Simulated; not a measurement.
Crystal: SrFe2As2.

```
Sr As Fe
1.0
    -1.96215    1.96215    6.18220
     1.96215   -1.96215    6.18220
     1.96215    1.96215   -6.18220
Sr As Fe
1 2 2
Direct
  0.00000 0.00000 0.00000
  0.64000 0.64000 0.00000
  0.36000 0.36000 0.00000
  0.75000 0.25000 0.50000
  0.25000 0.75000 0.50000
```

Program: an electronic-structure code. Alike in all runs: task single point; level PBEsol; potentials or basis built-in PAW; cell as given; k mesh 10 × 10 × 10; cutoff (eV) 420; smearing fermi-dirac 0.05 eV. Hardware: 2 threads of Arm Neoverse V2 (shared host).

Order these runs on this cell by their wall time, lowest first.
A. spin collinear, ferromagnetic start
B. spin off
C. spin collinear, random start

B (13 s), C (120 s), A (360 s).

Caveats: the starting moments weren't kept (some runs).
